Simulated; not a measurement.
An input:

```yaml
crystal:
  lattice:
    - [-1.44195, 1.44195, 1.44195]
    - [1.44195, -1.44195, 1.44195]
    - [1.44195, 1.44195, -1.44195]
  atoms:
    - { symbol: Cr, position: [0.0, 0.0, 0.0], spin: 1.5 }
hamiltonian:
  xc: pbe
  pseudopotentials:
    kind: paw
    paw:
      Cr: "pseudopotentials/Cr.paw"
basis:
  ecutwfc: 420
  fft_grid_basis: typed
kpoints:
  mp_grid: { grid: [15, 15, 15], shift: [0, 0, 0] }
magnetization:
  spin_polarized: true
scf:
  occupations: { method: fermi_dirac, width: 0.05 }
relax:
  max_steps: 60
  f_tol: 0.01
  cell: {}
```

Output

```
Engine: dft, x86_64-unknown-linux-gnu
Pseudopotentials: kind: paw
Pseudopotential: Cr, paw, valence charge 14, recommended cutoff 420 eV (normal) 
Functional definition: PBE
  parameter kappa = 0.804
  parameter beta = 0.06672455060314922
  exchange = pbe_x(kappa = kappa, mu = beta*pi^2/3)
  correlation = pbe_c(beta = beta)
Crystal: 1 atoms, lattice volume = 11.993 Å³
Basis set: ecut = 420 eV, 225 PW (Γ), exchange–correlation on 36×36×36 points (8 copies of the dense FFT grid, shifted against one another)
Bands: 12, of which v1, the nominal top of the filled ones, is band 7 counted from 1 (6 counted from 0)
Symmetry: 48 space group operations
Space group: Im-3m (ITA 229), of the structure as read, at distance tolerance 2.3e-5 Å
Magnetic group: BNS 229.140 (UNI 1642), of the structure as read, at distance tolerance 2.3e-5 Å
k-points: 120 of 3375
Non-local potential: Cr, projectors of the file, l = 0: 3, l = 1: 2, l = 2: 3, l = 3: 1
PAW form: soft (Blöchl's): semilocal exchange-correlation on the pseudo side does not see the compensation charge
PAW one-centre angular grid: Cr, 590 points (default); XC on 64 Gauss nodes
Initial density: superposition of atomic densities (chi_scale 0.1, normalization cell)
Starting moments: Σ|m| = 1.5 μB on 1 of 1 site
Initial wavefunctions: pseudopotential atomic-orbital guess
Functional: x = pbe(κ = 0.804, μ = 0.2195149727645171), c = pbe(β = 0.06672455060314922)
SCF iter   1: F=—  HF=-3379.340411 eV  |F-HF|=—  |Δ(HF+E_count)|=         —  Δρ=1.76e-1 (↑1.76e-1 ↓7.47e-2)  dr2=5.50e0  dr2_m=4.93e-1  M=0.585 μB ∫|m|=0.590 μB  β_m=0.30  ethr=3.10e-3  ⟨swp⟩=3.9  Hψ=13582  notcnv=0
Mixer restart at iter 1: flushing history
SCF iter   2: F=—  HF=-3377.435274 eV  |F-HF|=—  |Δ(HF+E_count)|=    1.91e0  Δρ=6.11e-2 (↑6.11e-2 ↓3.79e-2)  dr2=2.55e-1  dr2_m=2.06e-1  M=0.596 μB ∫|m|=0.599 μB  β_m=0.35  ethr=3.10e-3  ⟨swp⟩=2.0  Hψ=7571  notcnv=0  defer=118
SCF iter   3: F=—  HF=-3377.909398 eV  |F-HF|=—  |Δ(HF+E_count)|=         —  Δρ=8.38e-2 (↑8.38e-2 ↓7.87e-2)  dr2=4.52e-2  dr2_m=7.02e-1  M=0.051 μB ∫|m|=0.054 μB  β_m=1.00  ethr=1.82e-3  ⟨swp⟩=2.1  Hψ=4754  notcnv=0  defer=110
Mixer restart at iter 3: flushing history
SCF iter   4: F=—  HF=-3377.726120 eV  |F-HF|=—  |Δ(HF+E_count)|=   1.83e-1  Δρ=9.70e-3 (↑7.95e-3 ↓9.70e-3)  dr2=2.98e-2  dr2_m=3.35e-4  M=0.022 μB ∫|m|=0.023 μB  β_m=0.35  ethr=3.57e-4  ⟨swp⟩=2.0  Hψ=4411  notcnv=0  defer=109
SCF iter   5: F=—  HF=-3377.720676 eV  |F-HF|=—  |Δ(HF+E_count)|=   5.44e-3  Δρ=2.09e-3 (↑2.09e-3 ↓1.71e-3)  dr2=2.85e-4  dr2_m=2.62e-4  M=0.017 μB ∫|m|=0.017 μB  β_m=0.36  ethr=2.13e-4  ⟨swp⟩=2.5  Hψ=5307  notcnv=0  defer=51
...
SCF iter   5: F=—  HF=-3377.733779 eV  |F-HF|=—  |Δ(HF+E_count)|=   4.70e-8  Δρ=1.69e-6 (↑1.69e-6 ↓1.68e-6)  dr2=1.07e-9  dr2_m=4.16e-15  M=-0.000 μB ∫|m|=0.000 μB  β_m=0.88  ethr=1.77e-11  ⟨swp⟩=2.0  Hψ=4618  notcnv=0
SCF iter   6: F=—  HF=-3377.733779 eV  |F-HF|=—  |Δ(HF+E_count)|=   5.33e-9  Δρ=3.59e-7 (↑3.59e-7 ↓3.59e-7)  dr2=4.93e-11  dr2_m=2.74e-18  M=0.000 μB ∫|m|=0.000 μB  β_m=0.94  ethr=7.66e-12  ⟨swp⟩=2.0  Hψ=4494  notcnv=0
SCF iter   7: F=—  HF=-3377.733779 eV  |F-HF|=—  |Δ(HF+E_count)|=  1.60e-10  Δρ=6.86e-8 (↑6.78e-8 ↓6.86e-8)  dr2=1.77e-12  dr2_m=2.78e-17  M=0.000 μB ∫|m|=0.000 μB  β_m=0.97  ethr=1.00e-12  ⟨swp⟩=2.4  Hψ=4087  notcnv=0
SCF iter   8: F=-3377.733779 eV  HF=-3377.733779 eV  |F-HF|=4.55e-13  |Δ(HF+E_count)|=  4.09e-12  Δρ=1.39e-8 (↑1.37e-8 ↓1.39e-8)  dr2=7.41e-14  dr2_m=1.51e-18  M=0.000 μB ∫|m|=0.000 μB  ethr=1.00e-12  ⟨swp⟩=3.0  Hψ=9111  notcnv=0
the starting moments were not kept: the SCF closed with an absolute magnetisation of 1.5e-9 μB, where they sum to 1.5 μB in size (1 site). That is at most 0.1 of that sum. Measured as dr2_m measures the in/out step, that magnetisation stands 1.9e-18 eV from none, at or under the dr2_threshold of 1.0e-11 eV: it is no larger than a step whose dr2_m would equal this threshold.
SCF 5 converged in 8 iterations: F = -3377.733779 eV  dr2 = 7.41e-14
relax step   5: F+E_penalty+E_count = -3377.73377863 eV  Δ(F+E_penalty+E_count) = +2.252e-4 eV  max|allowed force component| = 0.000e0 eV/Å  Δτ_max = 0.0000 Å  P = +0.001 GPa  Ω = 11.551 Å³  stress off target by 7.40e-4 GPa  SCF on the basis re-selected at this cell (its energy is not comparable with the rows above)  (8 SCF iters)
basis re-selected at this cell: Δ(F+E_penalty+E_count) = +2.252e-4 eV, ΔP = +0.001 GPa vs the last step (what re-selecting the basis moved, of the pressure what is left beyond the Pulay correction that the steps carried, after the strain that the cell walked since its last selection, with what the two solves' SCF thresholds leave and, on support functions, any second-order correction that the steps lacked; it is no measure of the basis error at this ecutwfc). This SCF's stress stands 7.40e-4 GPa from its target on what of the cell is left free (relax.cell.stress_tol is 5.00e-2 GPa) and its largest allowed force component is 0.00e0 eV/Å (relax.f_tol is 1.00e-2 eV/Å): within both
SCF converged after 8 iterations
Magnetization: 0.0000 μB (7.0000 up, 7.0000 down)
Absolute magnetization: 0.0000 μB (∫|ρ↑−ρ↓|, with the PAW one-centre terms)
Spin contamination: 0.0000 ħ² per cell (⟨S²⟩ above its minimum at these occupations)
Per-site moments (μB) at R_I (Å): [(1.2752062722293623e-9, 1.0174172648460569)]
Free energy (F): -3377.733779 eV
Harris-Foulkes:  -3377.733779 eV  (|F-HF|=4.55e-13)
Internal energy: -3377.725301 eV  (E = F + TS)
E sigma→0 (E₀):  -3377.729540 eV
Entropy (-TS):   -0.008478 eV (-8.478 meV/atom)
Fermi energy:    19.452264 eV
--- Per-component energies (eV) ---
  E_band       = -144.338278
  E_kinetic    = 343.487941
  E_local      = -1174.666893  (includes V_loc(G=0)·N_el)
  E_nonlocal   = 78.390655
  E_hartree    = 513.266351
  E_xc         = -140.282980
  E_vxc        = -179.003444  (∫ρ·V_xc dr)
  E_paw        = -1194.723277  (= ΣΔE_a)
  E_vpaw       = -239.079530  (= ΣTr[D̂ρ^β])
  E_aug_tail   = 0.000304  (compensation charges beyond the density's cutoff)
  E_ewald      = -1803.197401
  E_smearing   = -0.008478  (= −TS)
  E_closure    = 0.000000  (closes the sum)
  Σ components = -3377.733779   (vs F -3377.733779, Δ=0.00e0)
--- Forces (eV/Å), atoms counted from 1 ---
  atom   1  Cr    -0.00000000     0.00000000     0.00000000
  max |Σ_I F_I| component: 1.17e-31 eV/Å
--- Stress (GPa, compression-positive) ---
        0.000740      -0.000000       0.000000
       -0.000000       0.000740      -0.000000
       -0.000000      -0.000000       0.000740
  P = ⅓ Tr σ = 0.0007 GPa (0.007 kbar)
--- Relaxed structure (4 steps of the walk, 4 accepted, 1 SCFs on fresh bases) ---
  F+E_penalty+E_count = -3377.73377863 eV   max|allowed force component| = 0.000e0 eV/Å   (the final SCF, on the basis selected at the relaxed cell)
  cell:  # Å, volume = 11.5506 Å³
    - [-1.4240148648170756, 1.4240148648170756, 1.4240148648170756]
    - [1.4240148648170756, -1.4240148648170756, 1.4240148648170756]
    - [1.4240148648170756, 1.4240148648170756, -1.4240148648170756]
  atoms:
    - { symbol: Cr, position: [0.0, 0.0, 0.0] }
```

The PBE relaxation behind this needed 23 s of wall time on one thread (processor not recorded). The program was a development build.
